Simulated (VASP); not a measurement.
Wanted: the native input for a VASP 6.6.1 run.

```yaml
Task: electron localisation function
Functional: PBE
Potentials_or_basis: VASP PAW PBE potentials, release 64 (Si, N)
Cutoff: 520 eV
k_mesh: 5 × 5 × 5
Occupations: gaussian, width 0.02 eV
Spin: no spin polarisation
Further_INCAR_settings: ALGO = Normal; EDIFF = 1e-06
```

The structure of Si2N3 lies in POSCAR:

```
Si2N3
1.0
    4.6194980000     -2.7666430000      0.0000000000
    4.6194980000      2.7666430000      0.0000000000
    0.0000000000      0.0000000000      4.9468120000
Si N
4 6
Direct
    0.3298513600      0.0239555500      0.5071281500
    0.9752753600      0.6693795500      0.5071281500
    0.6683733600      0.9762815500      0.0071281500
    0.0229493600      0.3308575500      0.0071281500
    0.3415383600      0.1039345500      0.1671881500
    0.8952963600      0.6576925500      0.1671881500
    0.6566863600      0.8963025500      0.6671881500
    0.1029283600      0.3425445500      0.6671881500
    0.7763963600      0.2228345500      0.0253631500
    0.2307047800      0.7762170700      0.5173716700
```

The cell comes from a database or a generator and needn't be the stable form of this composition.

The cell isn't the ideal one: atom 10 moved 0.06 Å.

These files were run (other wordings do the same):

INCAR

```
SYSTEM = Si2N3
  PREC = Accurate
  ENCUT = 520
  EDIFF = 1E-6
  ISMEAR = 0
  SIGMA = 0.02
  LREAL = .False.
  LASPH = .True.
  NELM = 60
  ALGO = Normal
  ISIF = 2
  LWAVE = .False.
  LCHARG = .True.
  GGA = PE
  LELF = .True.
```

KPOINTS

```
regular mesh
0
Gamma
  5 5 5
  0 0 0
```

Potentials or basis: VASP PAW PBE potentials, release 64 (Si, N).

The run is started by

```console
$ cat potpaw_PBE.64/Si/POTCAR potpaw_PBE.64/N/POTCAR > POTCAR
$ mpirun -np 1 vasp_std > vasp.out
```

Results of the run:

```
Pressure               : -1.0 GPa
Largest force          : 1.816 eV/Å
Band gap on the k mesh : none (metal or under the smearing width)
```

Caveat: forces of over 1 eV/Å show positions far from the minimum, so gaps and moduli don't describe the material at rest.

Wall time 5.3 min on 1 thread of Intel(R) Xeon(R) Platinum 8488C (Sapphire Rapids), on a shared host, peak memory 0.33 GiB.
